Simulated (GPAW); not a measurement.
# SiC (Moissanite) (P6_3mc) in GPAW: settings compared

Aim: see how the results for SiC (Moissanite) move with the level of theory and the settings. Levels: LDA, M06-L, PBE. Tasks: single point, relaxation of cell and atoms.

Program: GPAW 26.7.0. These are calculated values, not measurements. Logs are shortened: lines on timing, memory, paths and dates and some standing lists are left out, and cuts for length are marked. The log counts tension as positive stress, the text compression.

## Step 1: The crystal as given

Symmetry: P6_3mc, No. 186, hexagonal system. Conventional cell: a = 3.076 Å, b = 3.076 Å, c = 5.048 Å, α = 90.00°, β = 90.00°, γ = 120.00°. Si (site symmetry 3m) has 4 C at 1.87 to 1.94 Å as nearest neighbours. C (site symmetry 3m) has 4 Si at 1.87 to 1.94 Å as nearest neighbours.

## Step 2: Single point, LDA

The input, run.py:

```python
from ase.dft.bandgap import bandgap
from ase.io import read, write
from ase.units import GPa
from gpaw import GPAW, PW

atoms = read('SiC.xyz')

calc = GPAW(mode=PW(550),
            xc='LDA',
            kpts={'size': (8, 8, 4), 'gamma': True},
            occupations={'name': 'fermi-dirac', 'width': 0.05},
            nbands=18,
            convergence={'density': 1e-05, 'energy': 1e-05},
            maxiter=80,
            txt='gpaw.txt')
atoms.calc = calc
energy = atoms.get_potential_energy()
forces = atoms.get_forces()
stress = atoms.get_stress()
calc.write('gs.gpw')
write('result.traj', atoms)
print(f'Energy: {energy:.6f} eV')
print('Forces (eV/A):')
print(forces.round(4))
print('Stress (GPa):', (stress / GPa).round(3))
print('Fermi level:', round(calc.get_fermi_level(), 4), 'eV')
print(f'Gap: {bandgap(calc)[0]:.4f} eV, direct: {bandgap(calc, direct=True)[0]:.4f} eV')
```

The input, SiC.xyz:

```xyz
4
Lattice="3.0760000000 0.0000000000 0.0000000000 -1.5380000000 2.6638941420 0.0000000000 0.0000000000 0.0000000000 5.0480000000" Properties=species:S:1:pos:R:3 pbc="T T T"
Si     1.5380000002      0.8879647139      2.5240000000
Si    -0.0000000002      1.7759294281      0.0000000000
C      1.5380000002      0.8879647139      4.4674800000
C     -0.0000000002      1.7759294281      1.9434800000
```

Potentials or basis: the program's PAW data sets (release 1.2.1) made for this functional, pw.

Started as:

```
OMP_NUM_THREADS=1 python run.py
```

gpaw.txt:

```text
__  _  _
 | _ |_)|_||  |
 |__||  | ||/\| - 26.7.0

Input parameters:
  mode=PW(ecut=550.0),
  convergence={'density': 1e-05, 'energy': 1e-05},
  kpts=MonkhorstPack(size=(8, 8, 4), gamma=True),
  maxiter=80,
  nbands=18,
  occupations=Occupations(name='fermi-dirac', width=0.05),
  xc=XC(name='LDA')

Diagonalizing LCAO Hamiltonian
Converting LCAO to pw mode

           C

           Si
        C

        Si

Atoms  # Å, Bohr magnetons
|   | symbol |         x |        y |        z |    initial magnetic moments |
|---|--------|-----------|----------|----------|-----------------------------|
| 0 |     Si |  1.538000 | 0.887965 | 2.524000 | ( 0.0000,  0.0000,  0.0000) |
| 1 |     Si | -0.000000 | 1.775929 | 0.000000 | ( 0.0000,  0.0000,  0.0000) |
| 2 |      C |  1.538000 | 0.887965 | 4.467480 | ( 0.0000,  0.0000,  0.0000) |
| 3 |      C | -0.000000 | 1.775929 | 1.943480 | ( 0.0000,  0.0000,  0.0000) |

Unit cell  # Å
| periodic |         x |        y |        z |  lengths |     angles |
|----------|-----------|----------|----------|----------|------------|
|      yes |  3.076000 | 0.000000 | 0.000000 | 3.076000 |  90.000000 |
|      yes | -1.538000 | 2.663894 | 0.000000 | 3.076000 |  90.000000 |
|      yes |  0.000000 | 0.000000 | 5.048000 | 5.048000 | 120.000000 |

Number of symmetries: 6
Symmetry operations  # r_c * U_cc + t_c -> r_c
|   | kind |            matrix            |
|---|------|------------------------------|
| 0 |  σ   |  1, 1, 0,  0,-1, 0,  0, 0, 1 |
| 1 |  E   |  1, 0, 0,  0, 1, 0,  0, 0, 1 |
| 2 |  C3  |  0, 1, 0, -1,-1, 0,  0, 0, 1 |
| 3 |  σ   |  0,-1, 0, -1, 0, 0,  0, 0, 1 |
| 4 |  σ   | -1, 0, 0,  1, 1, 0,  0, 0, 1 |
| 5 |  C3  | -1,-1, 0,  1, 0, 0,  0, 0, 1 |

BZ-sampling:
  Number of BZ points: 256
  Number of IBZ points: 35

  Monkhorst-Pack size: [8, 8, 4]
  Monkhorst-Pack shift: [0.0625, 0.0625, 0.125]

K-points  # in reciprocal-cell coordinates
|     |                                coordinates |     weight |
|-----|--------------------------------------------|------------|
|   0 | (  0.00000000,   0.00000000,   0.00000000) | 0.00390625 |
|   1 | (  0.00000000,   0.00000000,   0.25000000) | 0.00781250 |
|   2 | (  0.00000000,   0.00000000,   0.50000000) | 0.00390625 |
|   3 | (  0.12500000,   0.00000000,  -0.25000000) | 0.02343750 |
|   4 | (  0.12500000,   0.00000000,   0.00000000) | 0.02343750 |
|   5 | (  0.12500000,   0.00000000,   0.25000000) | 0.02343750 |
|   6 | (  0.12500000,   0.00000000,   0.50000000) | 0.02343750 |
|   7 | (  0.25000000,  -0.12500000,   0.00000000) | 0.02343750 |
|   8 | (  0.25000000,  -0.12500000,   0.25000000) | 0.04687500 |
|   9 | (  0.25000000,  -0.12500000,   0.50000000) | 0.02343750 |
| ... |                                            |            |
|  34 | (  0.50000000,   0.50000000,   0.50000000) | 0.01171875 |

Plane wave coefficients: 1236
Cutoff: 550.0 eV

Spin-components: 1 (collinear spins)
Bands:           18
Projectors:      20
Spin-degeneracy: 2
Datatype:        complex128

Density:
  Valence electrons: 16.0
  Components: 1
  Grid points: [18 18 28]
  Charge: 0.0  # |e|

Potential:
  Grid points: [18 18 28]

species:
  Si:
    name:    Silicon
    Z:       14.0
    valence: 4
    core:    10
    charge:  0.0  # [|e|]
    compensation charges:
      type: gauss
      rc: 0.33  # [Å]
      lmax: 2
    cutoffs:
      filter: 1.86  # [Å]
      core: 2.06  # [Å]
    projectors
    | kind |    occ | energy [eV] | rcut [Å] |
    |------|--------|-------------|----------|
    |   3s |  2.000 |     -10.878 |    1.058 |
    |   3p |  2.000 |      -4.162 |    1.058 |
    |    s |        |      16.334 |    1.058 |
    |    p |        |      23.049 |    1.058 |
    |    d |        |       0.000 |    1.058 |

    Using partial waves for Si as LCAO basis

  C:
    name:    Carbon
    Z:       6.0
    valence: 4
    core:    2
    charge:  0.0  # [|e|]
    compensation charges:
      type: gauss
      rc: 0.20  # [Å]
      lmax: 2
    cutoffs:
      filter: 1.14  # [Å]
      core: 1.14  # [Å]
    projectors
    | kind |    occ | energy [eV] | rcut [Å] |
    |------|--------|-------------|----------|
    |   2s |  2.000 |     -13.639 |    0.635 |
    |   2p |  2.000 |      -5.414 |    0.635 |
    |    s |        |      13.573 |    0.635 |
    |    p |        |      21.797 |    0.635 |
    |    d |        |       0.000 |    0.635 |

    Using partial waves for C as LCAO basis

Reference energy: -17755.031442  # eV

eigensolver:
  PPCG
  Converge bands: occupied
  niter=2

density mixing:
  MSR1-Mixer
  Pratt-step length: 0.05
  Maximum mixing coefficient: 0.75
  Old densities: 10
  SVD Regularization: 0.005
  Good broyden scale: 1.0
  Trust region scale: 1.0
  Backstep threshold: 4.0
  History deletion threshold: 6.0
  Fourier metric: weight=20.0, sigma=0.015

occupation numbers:
  Fermi-Dirac:
    width: 0.0500  # eV

poisson solver:
  ecut: 4400.0  # eV

xc functional:
  name: None

convergence criteria:
- Maximum integral of absolute [dens]ity change: 1e-05 electrons / valence electron
- Maximum [total energy] change in last 3 cyles: 1e-05 eV / valence electron
- Maximum integral of absolute [eigenst]ate change: 4e-08 eV^2 / valence electron
maximum number of iterations: 80

SCF iterations
|iter     | |      energy | eigst |  dens |
|---------|-|-------------|-------|-------|
|iter:   1| |  -36.708366 | -0.13 |       |
|iter:   2| |  -35.901368 | -2.23 | -0.55 |
|iter:   3| |  -33.147148 | -0.91 | -0.60 |
|iter:   4| |  -33.132768 | -2.87 | -1.32 |
|iter:   5| |  -33.133931 | -3.63 | -1.71 |
|iter:   6| |  -33.134040 | -5.52 | -2.62 |
|iter:   7| |  -33.134045c| -6.91 | -3.43 |
|iter:   8| |  -33.134045c| -8.06c| -4.17 |
|iter:   9| |  -33.134045c| -7.80c| -4.52 |
|iter:  10| |  -33.134045c| -8.71c| -5.54c|

Converged in 10 steps
Energy contributions relative to reference atoms: (reference = -17755.031442)

Energy contributions:
  Kinetic:          33.108934
  Coulomb:         -27.746492
  Zero:             -0.041682
  External:          0.000000
  Xc:              -38.454806
  Entropy:          -0.000000
  Spinorbit:         0.000000
  ----------------------------
  Free energy:     -33.134045
  Extrapolated:    -33.134045

dipole moment: (-0.000004, -0.000001, -8.922857)  # |e|*Ang

Fermi level: 9.763
Eigenvalues  # (at kpt = [0.000, 0.000, 0.000])
| band index |      eig [eV] | occ [0-2] |
|------------|---------------|-----------|
|          0 |        -7.331 |     2.000 |
|          1 |        -3.779 |     2.000 |
|          2 |        -0.404 |     2.000 |
|          3 |         6.758 |     2.000 |
|          4 |         6.758 |     2.000 |
|          5 |         8.039 |     2.000 |
[... 8 lines left out ...]
|         14 |        16.920 |     0.000 |
|         15 |        19.522 |     0.000 |
|        ... |               |           |
|         17 |        19.654 |     0.000 |

Gap: 2.467 eV
Transition (v -> c):
  (s=0, k=0, n=7, [0.00, 0.00, 0.00]) -> (s=0, k=22, n=8, [0.38, 0.38, 0.00])
Direct/indirect transitions are different
Direct gap: 3.980 eV
Transition at: (s=0, k=32, n=7, [0.50, 0.50, 0.00])

Forces  # eV/Ang
|        x |        y |        z |
|----------|----------|----------|
|  0.00000 |  0.00000 |  0.74567 |  # Si   0
| -0.00000 |  0.00000 |  0.74559 |  # Si   1
|  0.00000 |  0.00000 | -0.74574 |  # C    2
| -0.00000 | -0.00000 | -0.74572 |  # C    3

Stress tensor  # eV/Ang^3
|         x |         y |         z |
|-----------|-----------|-----------|
|  0.007250 | -0.000000 |  0.000000 |
| -0.000000 |  0.007250 | -0.000000 |
|  0.000000 | -0.000000 |  0.035303 |

# Writing to gs.gpw (mode='')
```

It took 16 s on 1 thread of Arm Neoverse V1, shared host; peak memory 0.15 GiB.

These settings aren't checked as converged: the numbers below hold their error.

Results:

| Property | Result |
| --- | --- |
| Free energy | -33.1340 eV |
| Pressure | -2.7 GPa |
| Largest force | 0.746 eV/Å |
| Band gap on the k mesh | 2.47 eV, indirect (least direct gap 3.98 eV) |

Caveat: the cutoff is short for stress and forces, so pressures can be off by a GPa or more.

## Step 3: Relaxation of cell and atoms, M06-L

The input, run.py:

```python
from ase.filters import FrechetCellFilter
from ase.io import read, write
from ase.optimize import BFGS
from gpaw import GPAW, PW

atoms = read('SiC.xyz')

calc = GPAW(mode=PW(800),
            xc='M06-L',
            kpts={'size': (7, 7, 4), 'gamma': True},
            occupations={'name': 'fermi-dirac', 'width': 0.05},
            nbands=18,
            convergence={'density': 1e-06, 'energy': 1e-06, 'eigenstates': 1e-10},
            maxiter=150,
            txt='gpaw.txt')
atoms.calc = calc
opt = BFGS(FrechetCellFilter(atoms), trajectory='relax.traj', logfile='-')
done = opt.run(fmax=0.01, steps=100)
calc.write('gs.gpw')
write('result.traj', atoms)
print('Converged:', done)
print('Cell:', atoms.cell.cellpar().round(4))
print('Volume:', round(atoms.get_volume(), 4))
print(atoms.get_scaled_positions().round(5))
```

SiC.xyz is that of step 2.

Potentials or basis: GPAW PAW data sets (gpaw-data 1.2.1), pw.

Started as:

```
OMP_NUM_THREADS=1 python run.py
```

gpaw.txt:

```text
__  _  _
 | _ |_)|_||  |
 |__||  | ||/\| - 26.7.0

Input parameters:
  mode=PW(ecut=800.0),
  convergence={'density': 1e-06, 'energy': 1e-06, 'eigenstates': 1e-10},
  kpts=MonkhorstPack(size=(7, 7, 4), gamma=True),
  maxiter=150,
  nbands=18,
  occupations=Occupations(name='fermi-dirac', width=0.05),
  xc=XC(name='M06-L')

Diagonalizing LCAO Hamiltonian
Converting LCAO to pw mode

           C

           Si
        C

        Si

Atoms  # Å, Bohr magnetons
|   | symbol |         x |        y |        z |    initial magnetic moments |
|---|--------|-----------|----------|----------|-----------------------------|
| 0 |     Si |  1.538000 | 0.887965 | 2.524000 | ( 0.0000,  0.0000,  0.0000) |
| 1 |     Si | -0.000000 | 1.775929 | 0.000000 | ( 0.0000,  0.0000,  0.0000) |
| 2 |      C |  1.538000 | 0.887965 | 4.467480 | ( 0.0000,  0.0000,  0.0000) |
| 3 |      C | -0.000000 | 1.775929 | 1.943480 | ( 0.0000,  0.0000,  0.0000) |

Unit cell  # Å
| periodic |         x |        y |        z |  lengths |     angles |
|----------|-----------|----------|----------|----------|------------|
|      yes |  3.076000 | 0.000000 | 0.000000 | 3.076000 |  90.000000 |
|      yes | -1.538000 | 2.663894 | 0.000000 | 3.076000 |  90.000000 |
|      yes |  0.000000 | 0.000000 | 5.048000 | 5.048000 | 120.000000 |

Number of symmetries: 6
Symmetry operations  # r_c * U_cc + t_c -> r_c
|   | kind |            matrix            |
|---|------|------------------------------|
| 0 |  σ   |  1, 1, 0,  0,-1, 0,  0, 0, 1 |
| 1 |  E   |  1, 0, 0,  0, 1, 0,  0, 0, 1 |
| 2 |  C3  |  0, 1, 0, -1,-1, 0,  0, 0, 1 |
| 3 |  σ   |  0,-1, 0, -1, 0, 0,  0, 0, 1 |
| 4 |  σ   | -1, 0, 0,  1, 1, 0,  0, 0, 1 |
| 5 |  C3  | -1,-1, 0,  1, 0, 0,  0, 0, 1 |
[... 206 lines left out ...]
Gap: 2.711 eV
Transition (v -> c):
  (s=0, k=0, n=7, [0.00, 0.00, 0.00]) -> (s=0, k=22, n=8, [0.43, 0.29, 0.00])
Direct/indirect transitions are different
Direct gap: 4.369 eV
Transition at: (s=0, k=19, n=7, [0.43, 0.00, 0.00])

Stress tensor  # eV/Ang^3
|         x |         y |         z |
|-----------|-----------|-----------|
|  0.009594 |  0.000000 | -0.000000 |
|  0.000000 |  0.009594 | -0.000000 |
| -0.000000 | -0.000000 |  0.037979 |

Forces  # eV/Ang
|        x |       y |        z |
|----------|---------|----------|
| -0.00000 | 0.00000 |  0.79637 |  # Si   0
|  0.00000 | 0.00000 |  0.79632 |  # Si   1
| -0.00000 | 0.00000 | -0.79892 |  # C    2
| -0.00000 | 0.00000 | -0.79886 |  # C    3
[... 10 lines left out ...]
Atoms  # Å, Bohr magnetons
[... 21 lines left out ...]
| 3 |  σ   |  0,-1, 0, -1, 0, 0,  0, 0, 1 |
| 4 |  σ   | -1, 0, 0,  1, 1, 0,  0, 0, 1 |
| 5 |  C3  | -1,-1, 0,  1, 0, 0,  0, 0, 1 |
[... 396 lines left out ...]
|iter:   8| |  -39.803902 | -2.08 | -1.33 |
|iter:   9| |  -39.840300 | -3.21 | -1.54 |
|iter:  10| |  -39.828748 | -2.51 | -1.61 |
|iter:  11| |  -39.790012 | -3.87 | -1.86 |
|iter:  12| |  -39.828715 | -2.99 | -1.92 |
|iter:  13| |  -39.811992 | -3.37 | -2.11 |
|iter:  14| |  -39.814321 | -3.36 | -2.36 |
|iter:  15| |  -39.815427 | -4.09 | -2.79 |
|iter:  16| |  -39.813225 | -4.76 | -3.12 |
|iter:  17| |  -39.813151 | -5.57 | -3.49 |
|iter:  18| |  -39.813172 | -6.37 | -3.82 |
|iter:  19| |  -39.813176 | -6.72 | -4.17 |
|iter:  20| |  -39.813176c| -7.60 | -4.57 |
|iter:  21| |  -39.813176c| -8.01 | -4.95 |
|iter:  22| |  -39.813176c| -9.08 | -5.43 |
|iter:  23| |  -39.813176c|-10.18c| -5.97 |
|iter:  24| |  -39.813176c|-10.67c| -6.30c|

Converged in 24 steps
Energy contributions relative to reference atoms: (reference = -17827.944731)

Energy contributions:
  Kinetic:          21.179387
  Coulomb:         -15.739320
  Zero:             -0.139470
  External:          0.000000
  Xc:              -45.113773
  Entropy:          -0.000000
  Spinorbit:         0.000000
  ----------------------------
  Free energy:     -39.813176
  Extrapolated:    -39.813176
[... 280 lines left out ...]
Gap: 2.625 eV
Transition (v -> c):
  (s=0, k=0, n=7, [0.00, 0.00, 0.00]) -> (s=0, k=22, n=8, [0.43, 0.29, 0.00])
Direct/indirect transitions are different
Direct gap: 4.264 eV
Transition at: (s=0, k=19, n=7, [0.43, 0.00, 0.00])

Stress tensor  # eV/Ang^3
|         x |        y |        z |
|-----------|----------|----------|
|  0.013412 | 0.000000 | 0.000000 |
|  0.000000 | 0.013412 | 0.000000 |
| -0.000000 | 0.000000 | 0.003829 |

Forces  # eV/Ang
|        x |        y |        z |
|----------|----------|----------|
| -0.00000 |  0.00000 | -0.02548 |  # Si   0
|  0.00000 |  0.00000 | -0.02548 |  # Si   1
| -0.00000 | -0.00000 |  0.02368 |  # C    2
|  0.00000 |  0.00000 |  0.02371 |  # C    3
[... 491 lines left out ...]
|iter:  39| |  -39.385391 | -2.91 | -1.52 |
|iter:  40| |  -39.430687 | -3.49 | -1.58 |
|iter:  41| |  -39.537227 | -3.15 | -1.63 |
|iter:  42| |  -39.641471 | -3.01 | -1.70 |
|iter:  43| |  -39.769516 | -2.57 | -1.79 |
|iter:  44| |  -39.813198 | -2.94 | -2.10 |
|iter:  45| |  -39.815768 | -4.01 | -2.58 |
|iter:  46| |  -39.815706 | -4.47 | -3.00 |
|iter:  47| |  -39.815727 | -5.77 | -3.53 |
|iter:  48| |  -39.815739 | -6.12 | -3.86 |
|iter:  49| |  -39.815740c| -7.32 | -4.34 |
|iter:  50| |  -39.815741c| -7.45 | -4.64 |
|iter:  51| |  -39.815741c| -8.58 | -5.20 |
|iter:  52| |  -39.815741c| -9.03 | -5.53 |
|iter:  53| |  -39.815741c|-10.06c| -5.99 |
|iter:  54| |  -39.815741c|-10.69c| -6.41c|

Converged in 54 steps
Energy contributions relative to reference atoms: (reference = -17827.944731)

Energy contributions:
  Kinetic:          22.798524
  Coulomb:         -16.988831
  Zero:             -0.141042
  External:          0.000000
  Xc:              -45.484392
  Entropy:          -0.000000
  Spinorbit:         0.000000
  ----------------------------
  Free energy:     -39.815741
  Extrapolated:    -39.815741
[... 881 lines left out ...]
Forces  # eV/Ang
|        x |       y |        z |
|----------|---------|----------|
| -0.00000 | 0.00000 | -0.00224 |  # Si   0
| -0.00000 | 0.00000 | -0.00221 |  # Si   1
|  0.00000 | 0.00000 |  0.00257 |  # C    2
|  0.00000 | 0.00000 |  0.00256 |  # C    3

# Writing to gs.gpw (mode='')
```

Wall time 28 min (1 thread of Arm Neoverse V2, shared host); peak memory 0.63 GiB.

What came out:

* Free energy: -39.8157 eV
* Relaxed volume: 10.19 Å³/atom
* Relaxed cell: a = 3.060 Å, b = 3.060 Å, c = 5.026 Å, α = 90.00°, β = 90.00°, γ = 120.00°
* Space group after relaxing (to 0.05 Å): P6_3mc (No. 186)
* Energy gained by relaxing: 11.4 meV/atom
* Ionic steps: 9
* Pressure after relaxing: 0.0 GPa
* Band gap on the k mesh: 2.60 eV, indirect (least direct gap 4.30 eV)

Forces in eV/Å, atoms in the order of the input:
```
Si   0.000  0.000 -0.002
Si   0.000  0.000 -0.002
C    0.000  0.000  0.003
C    0.000  0.000  0.003
```

The path:
```
step  energy change (eV)  largest force (eV/Å)  pressure (GPa)  volume (Å³)
   1              0.0000                0.7989           -3.05        41.36
   2             -0.0303                0.4388           -2.77        41.28
   3             -0.0430                0.0828           -1.86        41.10
   4             -0.0439                0.0255           -1.64        41.05
   5             -0.0454                0.0372           -0.68        40.88
   6             -0.0456                0.0252           -0.09        40.78
   7             -0.0456                0.0056            0.05        40.75
   8             -0.0456                0.0008            0.04        40.75
   9             -0.0456                0.0026            0.03        40.76
```

Final structure:
```xyz
4
Lattice="3.0601 0.0000 0.0000 -1.5300 2.6501 0.0000 0.0000 0.0000 5.0257" Properties=species:S:1:pos:R:3 pbc="T T T"
Si    1.5300    0.8834    2.5371
Si    0.0000    1.7667    0.0242
C     1.5300    0.8834    4.4232
C     0.0000    1.7667    1.9104
```

Caveat: the real-space grid changes only in steps as the cell moves; the PAW data sets were made with another functional, which shifts forces and pressure a little; an odd mesh through Γ misses points on the zone boundary, where band edges often lie.

## Step 4: Single point, PBE

The input, run.py:

```python
from ase.dft.bandgap import bandgap
from ase.io import write
from ase.spacegroup import crystal
from ase.units import GPa
from gpaw import GPAW, PW

# Si 2b
# C 2b
atoms = crystal(['Si', 'C'],
                basis=[[0.6666666667, 0.3333333333, 0.5],
                       [0.6666666667, 0.3333333333, 0.885]],
                spacegroup=186, setting=1,  # P6_3mc
                cellpar=[3.076, 3.076, 5.048, 90.0, 90.0, 120.0],
                primitive_cell=True)

calc = GPAW(mode=PW(300),
            xc='PBE',
            kpts={'size': (7, 7, 4), 'gamma': True},
            occupations={'name': 'fermi-dirac', 'width': 0.05},
            nbands=18,
            convergence={'density': 1e-05, 'energy': 1e-05},
            maxiter=80,
            txt='gpaw.txt')
atoms.calc = calc
energy = atoms.get_potential_energy()
forces = atoms.get_forces()
stress = atoms.get_stress()
calc.write('gs.gpw')
write('result.traj', atoms)
print(f'Energy: {energy:.6f} eV')
print('Forces (eV/A):')
print(forces.round(4))
print('Stress (GPa):', (stress / GPa).round(3))
print('Fermi level:', round(calc.get_fermi_level(), 4), 'eV')
print(f'Gap: {bandgap(calc)[0]:.4f} eV, direct: {bandgap(calc, direct=True)[0]:.4f} eV')
```

Started as:

```
OMP_NUM_THREADS=1 python run.py
```

Wall time 6.1 s (1 thread of Arm Neoverse V2, shared host); peak memory 0.13 GiB.

These settings aren't checked as converged: the numbers below hold their error.

What came out:

- Free energy: -28.6346 eV
- Pressure: -10.6 GPa
- Largest force: 0.790 eV/Å
- Band gap on the k mesh: 2.62 eV, indirect (least direct gap 4.08 eV)

Caveat: the cutoff is short for stress and forces, so pressures can be off by a GPa or more; an odd mesh through Γ misses points on the zone boundary, where band edges often lie.
